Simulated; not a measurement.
# CoSi$_{2}$, one cell by several methods

```yaml
crystal:
  lattice:
    - [0.00000, 2.65642, 2.65642]
    - [2.65642, 0.00000, 2.65642]
    - [2.65642, 2.65642, 0.00000]
  atoms:
    - { symbol: Co, position: [0.00000, 0.00000, 0.00000] }
    - { symbol: Si, position: [0.75000, 0.75000, 0.75000] }
    - { symbol: Si, position: [0.25000, 0.25000, 0.25000] }
```

Atom numbers follow the list: Co1, Si2, Si3.

The conventional cell has a = 5.313 Å, b = 5.313 Å, c = 5.313 Å, α = 90.00°, β = 90.00°, γ = 90.00°. Co (atom 1) is surrounded by 8 Si at 2.30 Å. Si (atom 2) has 4 Co at 2.30 Å as nearest neighbours.

The cell is the one relaxed in the Materials Project (mp-2379), not relaxed further here; entries there can be hypothetical.

Spin polarisation is left out, and whether a magnetic state lies lower isn't shown here.

Levels of theory: DFT, r2SCAN, PAW with the program's default frozen-core files, scalar-relativistic; DFT, r2SCAN, all-electron PAW with datasets made for the crystal, scalar-relativistic; DFT, r2SCAN, all-electron LAPW, scalar-relativistic.

For PAW: a Γ-centred 13×13×13 k mesh, Fermi–Dirac smearing of 0.05 eV, cutoff 500 eV, no spin polarisation; the PAW files were made with PBE, and the program remakes their frozen cores for this functional. The crystal-made all-electron datasets (AE datasets) take a cutoff of 320 eV at this cell. LAPW targets a basis error of 0.5 meV/atom. The runs share mesh, smearing and spin set-up. Plane-wave (PAW) pressures include the program's estimate of the Pulay term.

Stress and pressure are positive in compression.

Levels count from the Fermi level.

| quantity | PAW | AE datasets | LAPW |
| --- | --- | --- | --- |
| pressure (GPa) | 0.25 | 0.33 | 0.30 |
| highest filled level at X (eV) | -1.445 | -1.447 | -1.446 |
| lowest empty level at X (eV) | 1.955 | 1.949 | 1.949 |
| highest filled level at K (eV) | -1.058 | -1.059 | -1.059 |
| lowest empty level at K (eV) | 2.321 | 2.316 | 2.316 |
| highest filled level at L (eV) | -0.552 | -0.551 | -0.551 |
| lowest empty level at L (eV) | 3.253 | 3.253 | 3.253 |

PAW's pressure differs from the LAPW value by -0.05 GPa.

Timing: 3 timed runs behind this (inputs of 3 atoms) needed 33 to 57 s of wall time each, on one thread (processor not recorded). The program was a development build.
